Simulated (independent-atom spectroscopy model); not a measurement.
**Simulated characterisation of LiSO₃F**

Density 2.173 g/cm³ (from a cell in the Crystallography Open Database); formula mass 106 g/mol; mass fractions Li 6.5 %, S 30.3 %, O 45.3 %, F 17.9 %.

**Photoelectron survey.** Simulated without chemical shifts from Dirac-Slater cross sections, dipole angular factors and TPP-2M paths; analyser transmission is flat. The TPP-2M gap parameter is set to 0, which shortens the paths if the solid is an insulator. At this photon energy non-dipole terms are ignored and TPP-2M is extrapolated. Listed are full shells bound by more than 14 eV, with kinetic energy above 150 eV and area above 1 % of the strongest (a doublet is listed only if both partners pass the cuts on binding and kinetic energy, and then whole if its stronger partner passes 1 %); Auger lines and the 2s levels of N, O and F are left out, and shallow levels are bands in real solids.

Conditions: photon energy 2984.3 eV, 60° between source and analyser.

Peaks as binding energy (eV) (assignment, relative intensity): 162.5 (S 2p3/2, 8.2), 163.6 (S 2p1/2, 4.2), 230.9 (S 2s, 22.0), 532.0 (O 1s, 83.6), 685.4 (F 1s, 41.8), 2472.0 (S 1s, 100.0).

**X-ray optical constants.** Computed refractive index n = 1 − δ + iβ (Henke tables, independent atoms, no near-edge structure). The attenuation length counts photoabsorption alone, and no critical angle is given where β exceeds 0.3 δ.

```tsv
hν (eV)	δ	β	attenuation length (μm)	critical angle (°)
71.1	4.707e-02	3.236e-02	0.0429	–
183.3	8.558e-03	4.331e-03	0.124	–
277	4.450e-03	1.502e-03	0.237	–
929.7	5.055e-04	1.084e-04	0.979	1.82
2293.2	8.179e-05	3.813e-06	11.3	0.733
2920	5.193e-05	4.412e-06	7.66	0.584
3870	3.003e-05	1.557e-06	16.4	0.444
4510.8	2.213e-05	8.720e-07	25.1	0.381
6930.3	9.333e-06	1.666e-07	85.4	0.248
19700	1.143e-06	2.618e-09	1910	0.0866
```

The total electron density is 0.642 per Å³.

**Core-loss edges.** Simulated for a thin specimen: atoms × partial cross section (first Born approximation, Dirac-Hartree-Slater continuum), single scattering, no white lines or giant resonances. Listed are K, p, d and f edges from 35 to 3200 eV; where a pair is split by more than 0.35 of the window only the lower edge is given, and overlap of windows is ignored.

Conditions: 200 keV beam, collection semi-angle 50 mrad, window 50 eV.

```csv
edge (eV),assignment,relative intensity,cross section (b)
55,Li K,100.0,60800
162,"S L2,3",54.9,33300
532,O K,5.8,1170
685,F K,1.1,693
2472,S K,0.059,35.9
```

**X-ray fluorescence.** Calculated with the Sherman equation for a thick sample under monochromatic light: primary fluorescence only, ideal detector. Only a fixed set of main lines is modelled (Kα, Kβ; from Sc Lℓ, Lη, Lα, Lβ1-4,6,15, Lγ1-3; from Gd Mα and Mβ, which are rough), and Siegbahn partners within 80 eV are merged at their weighted mean. Lines under 1 keV or 0.3 % are left out.

Conditions: 22.163 keV photons, incidence 45°, take-off 45° from the surface.

| energy (keV) | assignment | relative intensity | depth (μm) |
| --- | --- | --- | --- |
| 2.307 | S Kα1,2 | 100.0 | 8.1 |
| 2.464 | S Kβ1,3 | 7.4 | 9.8 |

The depth is the 1/e sampling depth of each line in this geometry.
